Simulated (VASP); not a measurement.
# Si2N2O (Sinoite) (Cmc2_1) in VASP: further runs, part 2 of 3

VASP 6.6.1. Earlier steps stand in the parts before.

### 3 Dielectric tensor, PBEsol

Input file INCAR:

```
SYSTEM = Si2N2O
PREC = Accurate ; ENCUT = 340
EDIFF = 1E-8 ; ISMEAR = 0
SIGMA = 0.01 ; LREAL = .False.
LASPH = .True. ; NELM = 100
ALGO = Normal ; ISIF = 2
LWAVE = .False. ; LCHARG = .False.
GGA = PS ; LEPSILON = .True.
```

Input file KPOINTS:

```
regular mesh
0
Gamma
  5 5 5
  0 0 0
```

Input file POSCAR:

```
Si2N2O
1.0
    4.4345000000     -2.7465000000      0.0000000000
    4.4345000000      2.7465000000      0.0000000000
    0.0000000000      0.0000000000      4.8490000000
Si O N
4 2 4
Direct
    0.0278000000      0.3338000000      0.2310000000
    0.9722000000      0.6662000000      0.7310000000
    0.6662000000      0.9722000000      0.2310000000
    0.3338000000      0.0278000000      0.7310000000
    0.7875000000      0.2125000000      0.2700000000
    0.2125000000      0.7875000000      0.7700000000
    0.0913000000      0.3441000000      0.8760000000
    0.9087000000      0.6559000000      0.3760000000
    0.6559000000      0.9087000000      0.8760000000
    0.3441000000      0.0913000000      0.3760000000
```

Potentials or basis: VASP PAW PBE potentials, release 64 (Si, O, N).

On the command line:

```bash
cat potpaw_PBE.64/Si/POTCAR potpaw_PBE.64/O/POTCAR potpaw_PBE.64/N/POTCAR > POTCAR
mpirun -np 1 vasp_std > vasp.out
```

OUTCAR:

```text
SYSTEM = Si2N2O
   PREC = Accurate
   ENCUT = 340
   EDIFF = 1E-8
   ISMEAR = 0
   LREAL = .False.
   LASPH = .True.
   NELM = 100
   ISIF = 2
   GGA = PS
   LEPSILON = .True.

 Found     27 irreducible k-points:

 Following reciprocal coordinates:
            Coordinates               Weight
  0.000000  0.000000  0.000000      1.000000
  0.200000 -0.000000  0.000000      4.000000
  0.400000  0.000000  0.000000      4.000000
  0.200000  0.200000  0.000000      2.000000
  0.400000  0.200000  0.000000      4.000000
 -0.400000  0.200000  0.000000      4.000000
   k-points           NKPTS =     27   k-points in BZ     NKDIM =     27   number of bands    NBANDS=     30
   number of dos      NEDOS =    301   number of ions     NIONS =     10
   total plane-waves  NPLWV =  30720
   dimension x,y,z NGX =    32 NGY =   32 NGZ =   30
   dimension x,y,z NGXF=    64 NGYF=   64 NGZF=   60
   ions per type =               4   2   4
   NGX,Y,Z   is equivalent  to a cutoff of  10.20, 10.20, 10.29 a.u.
   NGXF,Y,Z  is equivalent  to a cutoff of  20.40, 20.40, 20.57 a.u.
 SYSTEM =  Si2N2O
   PREC   = accura    normal or accurate (medium, high low for compatibility)
   ISTART =      0    job   : 0-new  1-cont  2-samecut
   ICHARG =      2    charge: 1-file 2-atom 10-const
   ISPIN  =      1    spin polarized calculation?
   LNONCOLLINEAR =      F non collinear calculations
   LSORBIT =      F    spin-orbit coupling
   LASPH  =      T    aspherical Exc in radial PAW
   ENCUT  =  340.0 eV  24.99 Ry    5.00 a.u.   7.84  7.84  7.29*2*pi/ulx,y,z
   NELM   =    100;   NELMIN=  2; NELMDL= -5     # of ELM steps
[... 330 lines left out ...]
     0.00000  0.00000  0.51478

 MACROSCOPIC STATIC DIELECTRIC TENSOR (including local field effects in DFT)
 ------------------------------------------------------
           3.172193     0.000000     0.000000
           0.000000     3.422229     0.000000
           0.000000     0.000000     3.568038
 ------------------------------------------------------

 PIEZOELECTRIC TENSOR (including local field effects)  for field in x, y, z        (e  Angst)
          XX          YY          ZZ          XY          YZ          ZX
  --------------------------------------------------------------------------------
  x     0.00000     0.00000     0.00000     0.00000     0.00000    -1.17074
  y     0.00000     0.00000     0.00000     0.00000    -3.29968     0.00000
  z    -1.02781    -3.30176     3.79507     0.00000     0.00000     0.00000

 PIEZOELECTRIC TENSOR (including local field effects)  for field in x, y, z        (C/m^2)
          XX          YY          ZZ          XY          YZ          ZX
  --------------------------------------------------------------------------------
  x     0.00000     0.00000     0.00000     0.00000     0.00000    -0.15881
  y     0.00000     0.00000     0.00000     0.00000    -0.44759     0.00000
  z    -0.13942    -0.44787     0.51478     0.00000     0.00000     0.00000

 BORN EFFECTIVE CHARGES (including local field effects) (in |e|, cummulative output)
 ---------------------------------------------------------------------------------
 ion    1
    1     3.27485    -0.02374    -0.01473
    2     0.37289     3.27435     0.03633
    3     0.11570     0.00592     3.36679
 ion    2
    1     3.27485    -0.02374     0.01473
    2     0.37289     3.27435    -0.03633
    3    -0.11570    -0.00592     3.36679
 ion    3
    1     3.27485     0.02374     0.01473
    2    -0.37289     3.27435     0.03633
    3    -0.11570     0.00592     3.36679
 ion    4
    1     3.27485     0.02374    -0.01473
    2    -0.37289     3.27435    -0.03633
    3     0.11570    -0.00592     3.36679
 ion    5
[... 8 lines left out ...]
    1    -1.53483    -0.51365     0.30886
    2    -0.51955    -2.67230    -0.07176
    3     0.22024    -0.10832    -2.74499
 ion    8
    1    -1.53483    -0.51365    -0.30886
    2    -0.51955    -2.67230     0.07176
    3    -0.22024     0.10832    -2.74499
 ion    9
    1    -1.53483     0.51365    -0.30886
    2     0.51955    -2.67230    -0.07176
    3    -0.22024    -0.10832    -2.74499
 ion   10
    1    -1.53483     0.51365     0.30886
    2     0.51955    -2.67230     0.07176
    3     0.22024     0.10832    -2.74499
```

OSZICAR:

```text
N       E                     dE             d eps       ncg     rms          rms(c)
DAV:   1     0.199694666626E+03    0.19969E+03   -0.19416E+04  1636   0.105E+03
[... 13 lines left out ...]
RMM:   7    -0.901009122492E+00   -0.57884E-03   -0.83211E-06  2910   0.164E-02    0.624E-03
RMM:   8    -0.901218569641E+00   -0.20945E-03   -0.19087E-06  2727   0.785E-03    0.958E-04
RMM:   9    -0.901249237830E+00   -0.30668E-04   -0.28036E-07  2914   0.174E-03    0.359E-04
RMM:  10    -0.901256529994E+00   -0.72922E-05   -0.17135E-07  2820   0.889E-04    0.176E-04
RMM:  11    -0.901254773315E+00    0.17567E-05   -0.20806E-07  2781   0.541E-04    0.270E-05
RMM:  12    -0.901253910254E+00    0.86306E-06   -0.32118E-07  2339   0.351E-04    0.146E-05
RMM:  13    -0.901253824125E+00    0.86129E-07   -0.22759E-07  2278   0.341E-04    0.642E-06
```

stdout:

```text
POSCAR found type information on POSCAR SiO N
 POSCAR found :  3 types and      10 ions
 scaLAPACK will be used
 -----------------------------------------------------------------------------
|                                                                             |
[... 28 lines left out ...]
 dielectric tensor                  component  3 :     0.023    -0.023     3.705
 Linear response to external field, progress :
  Direction:   1
 dielectric tensor                  component  1 :     3.172     0.103     0.000
 Linear response to external field, progress :
  Direction:   2
 dielectric tensor                  component  2 :     0.104     3.422     0.000
 Linear response to external field, progress :
  Direction:   3
 dielectric tensor                  component  3 :     0.022    -0.023     3.568
 Born effective charges drift removed
```

Run time: 5.8 min. Hardware: 1 thread of AMD EPYC 9R45 (Zen 5), shared host; peak memory 0.3 GiB.

The run converged, but a check on its numbers failed (symmetry, net force, bounds or a known fault of this set-up), so they aren't taken as properties of the crystal.

Caveat: the cutoff lies under the usual one of these potentials, so the numbers hold a large basis-set error.

### 4 Dielectric tensor, PBEsol

INCAR is that of step 3.

Input file KPOINTS:

```
regular mesh
0
Gamma
  6 6 5
  0 0 0
```

POSCAR is that of step 3.

Potentials or basis: VASP PAW PBE potentials, release 64 (Si, O, N).

On the command line:

```bash
cat potpaw_PBE.64/Si/POTCAR potpaw_PBE.64/O/POTCAR potpaw_PBE.64/N/POTCAR > POTCAR
mpirun -np 1 vasp_std > vasp.out
```

OUTCAR:

```text
SYSTEM = Si2N2O
   PREC = Accurate
   ENCUT = 340
   EDIFF = 1E-8
   ISMEAR = 0
   LREAL = .False.
   LASPH = .True.
   NELM = 100
   ISIF = 2
   GGA = PS
   LEPSILON = .True.

 Found     39 irreducible k-points:

 Following reciprocal coordinates:
            Coordinates               Weight
  0.000000  0.000000  0.000000      1.000000
  0.166667  0.000000  0.000000      4.000000
  0.333333 -0.000000  0.000000      4.000000
  0.500000  0.000000  0.000000      2.000000
  0.166667  0.166667  0.000000      2.000000
  0.333333  0.166667  0.000000      4.000000
   k-points           NKPTS =     39   k-points in BZ     NKDIM =     39   number of bands    NBANDS=     30
   number of dos      NEDOS =    301   number of ions     NIONS =     10
   total plane-waves  NPLWV =  30720
   dimension x,y,z NGX =    32 NGY =   32 NGZ =   30
   dimension x,y,z NGXF=    64 NGYF=   64 NGZF=   60
   ions per type =               4   2   4
   NGX,Y,Z   is equivalent  to a cutoff of  10.20, 10.20, 10.29 a.u.
   NGXF,Y,Z  is equivalent  to a cutoff of  20.40, 20.40, 20.57 a.u.
 SYSTEM =  Si2N2O
[... 354 lines left out ...]

 PIEZOELECTRIC TENSOR (including local field effects)  for field in x, y, z        (C/m^2)
          XX          YY          ZZ          XY          YZ          ZX
  --------------------------------------------------------------------------------
  x     0.00000     0.00000     0.00000     0.00000     0.00000    -0.15880
  y     0.00000     0.00000     0.00000     0.00000    -0.44766     0.00000
  z    -0.13941    -0.44786     0.51484     0.00000     0.00000     0.00000

 BORN EFFECTIVE CHARGES (including local field effects) (in |e|, cummulative output)
 ---------------------------------------------------------------------------------
 ion    1
    1     3.27485    -0.02371    -0.01471
    2     0.37297     3.27441     0.03634
    3     0.11574     0.00586     3.36682
 ion    2
    1     3.27485    -0.02371     0.01471
    2     0.37297     3.27441    -0.03634
    3    -0.11574    -0.00586     3.36682
 ion    3
    1     3.27485     0.02371     0.01471
    2    -0.37297     3.27441     0.03634
    3    -0.11574     0.00586     3.36682
 ion    4
    1     3.27485     0.02371    -0.01471
    2    -0.37297     3.27441    -0.03634
    3     0.11574    -0.00586     3.36682
 ion    5
[... 8 lines left out ...]
    1    -1.53473    -0.51366     0.30890
    2    -0.51951    -2.67232    -0.07176
    3     0.22021    -0.10838    -2.74505
 ion    8
    1    -1.53473    -0.51366    -0.30890
    2    -0.51951    -2.67232     0.07176
    3    -0.22021     0.10838    -2.74505
 ion    9
    1    -1.53473     0.51366    -0.30890
    2     0.51951    -2.67232    -0.07176
    3    -0.22021    -0.10838    -2.74505
 ion   10
    1    -1.53473     0.51366     0.30890
    2     0.51951    -2.67232     0.07176
    3     0.22021     0.10838    -2.74505
```

stdout:

```text
POSCAR found type information on POSCAR SiO N
 POSCAR found :  3 types and      10 ions
 scaLAPACK will be used
 -----------------------------------------------------------------------------
|                                                                             |
[... 28 lines left out ...]
 dielectric tensor                  component  3 :     0.023    -0.018     3.705
 Linear response to external field, progress :
  Direction:   1
 dielectric tensor                  component  1 :     3.172     0.105     0.000
 Linear response to external field, progress :
  Direction:   2
 dielectric tensor                  component  2 :     0.105     3.422    -0.000
 Linear response to external field, progress :
  Direction:   3
 dielectric tensor                  component  3 :     0.022    -0.018     3.568
 Born effective charges drift removed
```

Run time: 8.4 min. Hardware: 1 thread of AMD EPYC 9R45 (Zen 5), shared host; peak memory 0.37 GiB.

The run converged, but a check on its numbers failed (symmetry, net force, bounds or a known fault of this set-up), so they aren't taken as properties of the crystal.

Caveat: the cutoff lies under the usual one of these potentials, so the numbers hold a large basis-set error; an odd mesh through Γ misses points on the zone boundary, where band edges often lie.

### 5 Dielectric tensor, PBEsol

Input file INCAR:

```
SYSTEM = Si2N2O
PREC = Accurate ; ENCUT = 400
EDIFF = 1E-5 ; ISMEAR = 0
SIGMA = 0.01 ; LREAL = .False.
LASPH = .True. ; NELM = 100
ALGO = Normal ; ISIF = 2
LWAVE = .False. ; LCHARG = .False.
GGA = PS ; LEPSILON = .True.
```

KPOINTS is that of step 4.

POSCAR is that of step 4.

Potentials or basis: VASP PAW PBE potentials, release 64 (Si, O, N).

On the command line:

```bash
cat potpaw_PBE.64/Si/POTCAR potpaw_PBE.64/O/POTCAR potpaw_PBE.64/N/POTCAR > POTCAR
mpirun -np 1 vasp_std > vasp.out
```

OUTCAR:

```text
SYSTEM = Si2N2O
   PREC = Accurate
   ENCUT = 400
   EDIFF = 1E-5
   ISMEAR = 0
   LREAL = .False.
   LASPH = .True.
   NELM = 100
   ISIF = 2
   GGA = PS
   LEPSILON = .True.

 Found     39 irreducible k-points:

 Following reciprocal coordinates:
            Coordinates               Weight
  0.000000  0.000000  0.000000      1.000000
  0.166667  0.000000  0.000000      4.000000
  0.333333 -0.000000  0.000000      4.000000
  0.500000  0.000000  0.000000      2.000000
  0.166667  0.166667  0.000000      2.000000
  0.333333  0.166667  0.000000      4.000000
   k-points           NKPTS =     39   k-points in BZ     NKDIM =     39   number of bands    NBANDS=     30
   number of dos      NEDOS =    301   number of ions     NIONS =     10
   total plane-waves  NPLWV =  41472
   dimension x,y,z NGX =    36 NGY =   36 NGZ =   32
   dimension x,y,z NGXF=    72 NGYF=   72 NGZF=   64
   ions per type =               4   2   4
   NGX,Y,Z   is equivalent  to a cutoff of  11.47, 11.47, 10.97 a.u.
   NGXF,Y,Z  is equivalent  to a cutoff of  22.95, 22.95, 21.94 a.u.
 SYSTEM =  Si2N2O
   PREC   = accura    normal or accurate (medium, high low for compatibility)
   ISTART =      0    job   : 0-new  1-cont  2-samecut
   ICHARG =      2    charge: 1-file 2-atom 10-const
   ISPIN  =      1    spin polarized calculation?
   LNONCOLLINEAR =      F non collinear calculations
   LSORBIT =      F    spin-orbit coupling
   LASPH  =      T    aspherical Exc in radial PAW
   ENCUT  =  400.0 eV  29.40 Ry    5.42 a.u.   8.51  8.51  7.91*2*pi/ulx,y,z
   NELM   =    100;   NELMIN=  2; NELMDL= -5     # of ELM steps
[... 331 lines left out ...]
     0.00000  0.00000  0.51592

 MACROSCOPIC STATIC DIELECTRIC TENSOR (including local field effects in DFT)
 ------------------------------------------------------
           3.170934     0.000000     0.000000
           0.000000     3.417290     0.000000
           0.000000     0.000000     3.565025
 ------------------------------------------------------

 PIEZOELECTRIC TENSOR (including local field effects)  for field in x, y, z        (e  Angst)
          XX          YY          ZZ          XY          YZ          ZX
  --------------------------------------------------------------------------------
  x     0.00000     0.00000     0.00000     0.00000     0.00000    -1.16608
  y     0.00000     0.00000     0.00000     0.00000    -3.29477     0.00000
  z    -1.03472    -3.29704     3.80347     0.00000     0.00000     0.00000

 PIEZOELECTRIC TENSOR (including local field effects)  for field in x, y, z        (C/m^2)
          XX          YY          ZZ          XY          YZ          ZX
  --------------------------------------------------------------------------------
  x     0.00000     0.00000     0.00000     0.00000     0.00000    -0.15817
  y     0.00000     0.00000     0.00000     0.00000    -0.44692     0.00000
  z    -0.14036    -0.44723     0.51592     0.00000     0.00000     0.00000

 BORN EFFECTIVE CHARGES (including local field effects) (in |e|, cummulative output)
 ---------------------------------------------------------------------------------
 ion    1
    1     3.28766    -0.02280    -0.01431
    2     0.37106     3.28729     0.03637
    3     0.11482     0.00592     3.38004
 ion    2
    1     3.28766    -0.02280     0.01431
    2     0.37106     3.28729    -0.03637
    3    -0.11482    -0.00592     3.38004
 ion    3
    1     3.28766     0.02280     0.01431
    2    -0.37106     3.28729     0.03637
    3    -0.11482     0.00592     3.38004
 ion    4
    1     3.28766     0.02280    -0.01431
    2    -0.37106     3.28729    -0.03637
    3     0.11482    -0.00592     3.38004
 ion    5
[... 8 lines left out ...]
    1    -1.54926    -0.51532     0.31012
    2    -0.51969    -2.68104    -0.07222
    3     0.22081    -0.10920    -2.75504
 ion    8
    1    -1.54926    -0.51532    -0.31012
    2    -0.51969    -2.68104     0.07222
    3    -0.22081     0.10920    -2.75504
 ion    9
    1    -1.54926     0.51532    -0.31012
    2     0.51969    -2.68104    -0.07222
    3    -0.22081    -0.10920    -2.75504
 ion   10
    1    -1.54926     0.51532     0.31012
    2     0.51969    -2.68104     0.07222
    3     0.22081     0.10920    -2.75504
```

OSZICAR:

```text
N       E                     dE             d eps       ncg     rms          rms(c)
DAV:   1     0.226143856636E+03    0.22614E+03   -0.21132E+04  2340   0.119E+03
DAV:   2    -0.794031233710E+02   -0.30555E+03   -0.29588E+03  3170   0.283E+02
DAV:   3    -0.957182855496E+02   -0.16315E+02   -0.16258E+02  2808   0.754E+01
[... 12 lines left out ...]
RMM:   5    -0.897897885974E+00   -0.89217E-02   -0.63590E-04  4161   0.142E-01    0.616E-02
RMM:   6    -0.900910389157E+00   -0.30125E-02   -0.18406E-04  4003   0.746E-02    0.107E-02
RMM:   7    -0.901508488458E+00   -0.59810E-03   -0.96597E-06  4206   0.170E-02    0.641E-03
RMM:   8    -0.901745043388E+00   -0.23655E-03   -0.34145E-06  3654   0.860E-03    0.983E-04
RMM:   9    -0.901778784456E+00   -0.33741E-04   -0.17149E-06  2485   0.240E-03    0.329E-04
RMM:  10    -0.901785819691E+00   -0.70352E-05   -0.17124E-06  2350   0.226E-03    0.144E-04
```

stdout:

```text
POSCAR found type information on POSCAR SiO N
 POSCAR found :  3 types and      10 ions
 scaLAPACK will be used
 -----------------------------------------------------------------------------
|                                                                             |
[... 28 lines left out ...]
 dielectric tensor                  component  3 :     0.022    -0.019     3.702
 Linear response to external field, progress :
  Direction:   1
 dielectric tensor                  component  1 :     3.171     0.104     0.000
 Linear response to external field, progress :
  Direction:   2
 dielectric tensor                  component  2 :     0.104     3.417     0.000
 Linear response to external field, progress :
  Direction:   3
 dielectric tensor                  component  3 :     0.022    -0.018     3.565
 Born effective charges drift removed
```

Run time: 7.4 min. Hardware: 1 thread of AMD EPYC 9R45 (Zen 5), shared host; peak memory 0.46 GiB.

The run converged, but some of its settings lie outside the range that counts as converged, so its numbers aren't taken as properties of the crystal.

Results:

* Band gap on the k mesh: 5.10 eV, direct
* Electronic dielectric tensor (diagonal): 3.17, 3.42, 3.57
* Born charges (mean of the diagonal): Si +3.32; O -1.98; N -2.33 e

Caveat: an odd mesh through Γ misses points on the zone boundary, where band edges often lie.

[end of part 2 of 3]
